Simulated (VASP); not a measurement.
# ScAl (Pm-3m) in VASP: single point with PBEsol

Aim: the single point of ScAl with PBEsol.

Program: VASP 6.6.1. These are calculated values, not measurements. Logs are shortened: lines on timing, memory, paths and dates and some standing lists are left out, and cuts for length are marked.

## Step 1: The crystal as given

Symmetry: Pm-3m, No. 221, cubic system. Conventional cell: a = 3.370 Å, b = 3.370 Å, c = 3.370 Å, α = 90.00°, β = 90.00°, γ = 90.00°. Sc (site symmetry m-3m) has 8 Al at 2.92 Å as nearest neighbours. Al (site symmetry m-3m) has 8 Sc at 2.92 Å as nearest neighbours.

The cell comes from a database or a generator and needn't be the stable form of this composition.

## Step 2: Single point, PBEsol

INCAR

```
SYSTEM = ScAl
PREC     = Accurate       ! precision mode
ENCUT    = 700            ! plane-wave cutoff, eV
EDIFF    = 1E-6           ! SCF threshold, eV
ISMEAR   = 1              ! smearing method
SIGMA    = 0.2            ! smearing width, eV
LREAL    = .False.        ! projectors in reciprocal space
LASPH    = .True.         ! aspherical terms in the spheres
NELM     = 100            ! most SCF steps
ALGO     = Normal         ! electronic algorithm
ISIF     = 2              ! what is computed and relaxed
LWAVE    = .False.        ! write WAVECAR
LCHARG   = .False.        ! write CHGCAR
GGA      = PS             ! functional
ADDGRID  = .False.
```

KPOINTS

```
Automatic mesh
0
Gamma
  10 10 10
  0 0 0
```

POSCAR

```
ScAl
1.0
    3.3703489700      0.0000000000      0.0000000000
    0.0000000000      3.3703489700      0.0000000000
    0.0000000000      0.0000000000      3.3703489700
Sc Al
1 1
Direct
    0.5000000000      0.5000000000      0.5000000000
    0.0000000000      0.0000000000      0.0000000000
```

Potentials or basis: VASP PAW PBE potentials, release 64 (Sc_sv, Al).

Run with:

```
> cat potpaw_PBE.64/Sc_sv/POTCAR potpaw_PBE.64/Al/POTCAR > POTCAR
> mpirun -np 1 vasp_std > vasp.out
```

OUTCAR:

```text
SYSTEM = ScAl
   PREC = Accurate
   ENCUT = 700
   EDIFF = 1E-6
   ISMEAR = 1
   LREAL = .False.
   LASPH = .True.
   NELM = 100
   ISIF = 2
   GGA = PS

 Found     56 irreducible k-points:

 Following reciprocal coordinates:
            Coordinates               Weight
  0.000000  0.000000  0.000000      1.000000
  0.100000  0.000000  0.000000      6.000000
  0.200000  0.000000  0.000000      6.000000
  0.300000  0.000000  0.000000      6.000000
  0.400000  0.000000  0.000000      6.000000
  0.500000  0.000000  0.000000      3.000000
   k-points           NKPTS =     56   k-points in BZ     NKDIM =     56   number of bands    NBANDS=     11
   number of dos      NEDOS =    301   number of ions     NIONS =      2
   total plane-waves  NPLWV =  27000
   dimension x,y,z NGX =    30 NGY =   30 NGZ =   30
   dimension x,y,z NGXF=    60 NGYF=   60 NGZF=   60
   ions per type =               1   1
   NGX,Y,Z   is equivalent  to a cutoff of  14.80, 14.80, 14.80 a.u.
   NGXF,Y,Z  is equivalent  to a cutoff of  29.60, 29.60, 29.60 a.u.
 SYSTEM =  ScAl
   PREC   = accura    normal or accurate (medium, high low for compatibility)
   ISTART =      0    job   : 0-new  1-cont  2-samecut
   ICHARG =      2    charge: 1-file 2-atom 10-const
   ISPIN  =      1    spin polarized calculation?
   LNONCOLLINEAR =      F non collinear calculations
   LSORBIT =      F    spin-orbit coupling
   LASPH  =      T    aspherical Exc in radial PAW
   ENCUT  =  700.0 eV  51.45 Ry    7.17 a.u.   7.27  7.27  7.27*2*pi/ulx,y,z
   NELM   =    100;   NELMIN=  2; NELMDL= -5     # of ELM steps
   EDIFF  = 0.1E-05   stopping-criterion for ELM
   LREAL  =      F    real-space projection
   EDIFFG = 0.1E-04   stopping-criterion for IOM
   NSW    =      0    number of steps for IOM
   IBRION =     -1    ionic relax: 0-MD 1-quasi-New 2-CG
   NFREE  =      0    steps in history (QN), initial steepest desc. (CG)
   ISIF   =      2    stress and relaxation
   ISYM   =      2    0-nonsym 1-usesym 2-fastsym
   POTIM  = 0.5000    time-step for ionic-motion
   TEBEG  =    0.0;   TEEND  =   0.0 temperature during run
   PSTRESS=    0.0 pullay stress
   NELECT =      14.0000    total number of electrons
   NUPDOWN=      -1.0000    fix difference up-down
   EMIN   =  10.00;   EMAX   =-10.00  energy-range for DOS
   EFERMI =   0.00;   METHOD = LEGACY
   ISMEAR =     1;   SIGMA  =   0.20  broadening in eV -4-tet -1-fermi 0-gaus
   EFERMI_NEDOS =   21; number of points for ismear=-14 and -15
   IALGO  =     38    algorithm
   IMIX   =      4    mixing-type and parameters
     AMIX     =   0.40;   BMIX     =  1.00
     AMIX_MAG =   1.60;   BMIX_MAG =  1.00
  volume/ion in A,a.u.               =      19.14       129.18
  Fermi-wavevector in a.u.,A,eV,Ry     =   1.170692  2.212287 18.647052  1.370520
  Thomas-Fermi vector in A             =   2.307147
   LORBIT       =      0    0 simple, 1 ext, 2 COOP (PROOUT), +10 PAW based schemes
   GGA     = PS    functional components
   LHFCALC =     F    Hartree Fock is set to
   AEXX    =    0.0000 exact exchange contribution
   IVDW    =     0    specifies the selected vdW correction
   LEPSILON=     F    determine dielectric tensor
   LRPA    =     F    only Hartree local field effects (RPA)
 non-spin polarized calculation
 Methfessel and Paxton  Order N= 1 SIGMA  =   0.20
  energy-cutoff  :      700.00
  volume of cell :       38.28
 maximum number of plane-waves:      1640
 NGX is ok and might be reduce to    30
   NGX = 15   NGY = 15   NGZ = 15

 number of electron      14.0000004 magnetization

 Free energy of the ion-electron system (eV)
  ---------------------------------------------------
  ext. energy  EPLUGINS =         0.00000000
  ---------------------------------------------------
  free energy    TOTEN  =       -11.62027531 eV

  energy without entropy =      -11.62205746  energy(sigma->0) =      -11.62086936

 E-fermi :   5.9913     XC(G=0): -10.4074

 val. band max:        5.9690238050   @ k =   0.4000   0.1000   0.1000
 cond. band min:       5.9957611037   @ k =   0.4000   0.4000   0.0000
 fundamental gap:      0.0267372987
 Fermi energy:         5.9913004795

 k-point     1 :       0.0000    0.0000    0.0000
  band No.  band energies     occupation
      1     -43.2573      2.00000
      2     -21.9333      2.00000
      3     -21.9333      2.00000
      4     -21.9333      2.00000
      5      -2.4893      2.00000
      6       5.2961      2.00001
      7       5.2961      2.00001
      8       8.6786     -0.00000
      9       8.6786     -0.00000
     10       8.6786     -0.00000
     11       9.7059     -0.00000

 k-point     2 :       0.1000    0.0000    0.0000
  band No.  band energies     occupation
      1     -43.2559      2.00000
      2     -21.9509      2.00000
      3     -21.9317      2.00000
      4     -21.9317      2.00000
      5      -2.3461      2.00000
      6       5.1475      2.00000
      7       5.3683      2.00010
      8       8.2521     -0.00000
      9       8.2521     -0.00000
     10       8.6997     -0.00000
     11       9.3270     -0.00000

 k-point     3 :       0.2000    0.0000    0.0000
  band No.  band energies     occupation
      1     -43.2521      2.00000
      2     -21.9969      2.00000
      3     -21.9276      2.00000
      4     -21.9276      2.00000
      5      -1.9252      2.00000
      6       4.5506      2.00000
      7       5.5707      2.01130
      8       7.6485     -0.00000
      9       7.6485     -0.00000
     10       8.7559     -0.00000
     11       8.9422     -0.00000

 k-point     4 :       0.3000    0.0000    0.0000
  band No.  band energies     occupation
      1     -43.2474      2.00000
      2     -22.0531      2.00000
      3     -21.9226      2.00000
      4     -21.9226      2.00000
      5      -1.2524      2.00000
      6       3.4747      2.00000
      7       5.8536      1.91156
      8       7.1621     -0.00000
      9       7.1621     -0.00000
     10       8.8270     -0.00000
     11       9.1116     -0.00000

 k-point     5 :       0.4000    0.0000    0.0000
  band No.  band energies     occupation
      1     -43.2437      2.00000
      2     -22.0982      2.00000
      3     -21.9184      2.00000
      4     -21.9184      2.00000
      5      -0.3841      2.00000
      6       2.2402      2.00000
      7       6.1193      0.12582
      8       6.8528     -0.00000
      9       6.8528     -0.00000
     10       8.8860     -0.00000
     11       9.5506     -0.00000

 k-point     6 :       0.5000    0.0000    0.0000
  band No.  band energies     occupation
      1     -43.2422      2.00000
      2     -22.1153      2.00000
      3     -21.9169      2.00000
      4     -21.9169      2.00000
      5       0.3057      2.00000
      6       1.4111      2.00000
      7       6.2325     -0.07081
      8       6.7470     -0.00000
      9       6.7470     -0.00000
     10       8.9090     -0.00000
     11       9.7815     -0.00000

 [... further k-points ...]

------------------------ aborting loop because EDIFF is reached ----------------------------------------

  FORCE on cell =-STRESS in cart. coord.  units (eV):
  Direction    XX          YY          ZZ          XY          YZ          ZX
  --------------------------------------------------------------------------------------
  -------------------------------------------------------------------------------------
  Total       -0.4019558     -0.4019558     -0.4019558      0.0000000      0.0000000     -0.0000000
  in kB      -16.8214839    -16.8214839    -16.8214839      0.0000000      0.0000000     -0.0000000
  external PRESSURE =     -16.8214839 kB  Pullay stress =       0.0000000 kB

 VOLUME and BASIS-vectors are now :
 -----------------------------------------------------------------------------
  energy-cutoff  :      700.00
  volume of cell :       38.28
      direct lattice vectors                 reciprocal lattice vectors
     3.370348970  0.000000000  0.000000000     0.296705181  0.000000000  0.000000000
     0.000000000  3.370348970  0.000000000     0.000000000  0.296705181  0.000000000
     0.000000000  0.000000000  3.370348970     0.000000000  0.000000000  0.296705181

 POSITION                                       TOTAL-FORCE (eV/Angst)
 -----------------------------------------------------------------------------------
      1.68517      1.68517      1.68517         0.000000      0.000000      0.000000
      0.00000      0.00000      0.00000         0.000000      0.000000      0.000000
 -----------------------------------------------------------------------------------
    total drift:                                0.000000      0.000000      0.000000

  FREE ENERGIE OF THE ION-ELECTRON SYSTEM (eV)
  ---------------------------------------------------
  free  energy   TOTEN  =       -11.6202753135 eV

  energy  without entropy=      -11.6220574629  energy(sigma->0) =      -11.62086936
```

Run time: 22 s. Hardware: 1 thread of Intel Xeon Platinum 8488C (Sapphire Rapids), shared host; peak memory 0.19 GiB.

The run converged, but some of its settings lie outside the range that counts as converged, so its numbers aren't taken as properties of the crystal.

Results:

```
Free energy            : -11.6203 eV
Pressure               : -1.7 GPa
Band gap on the k mesh : none (metal or under the smearing width)
```

Caveat: the PAW data sets were made with another functional, which shifts forces and pressure a little.

## Step 3: For comparison

An earlier run on the cell as given: functional PBE; potentials or basis VASP PAW PBE potentials, release 64 (Sc_sv, Al); cutoff 520 eV; k mesh 8 × 8 × 8; occupations fermi-dirac, width 0.05 eV; no spin polarisation.

- Pressure: 0.7 GPa
- Band gap on the k mesh: none (metal or under the smearing width)
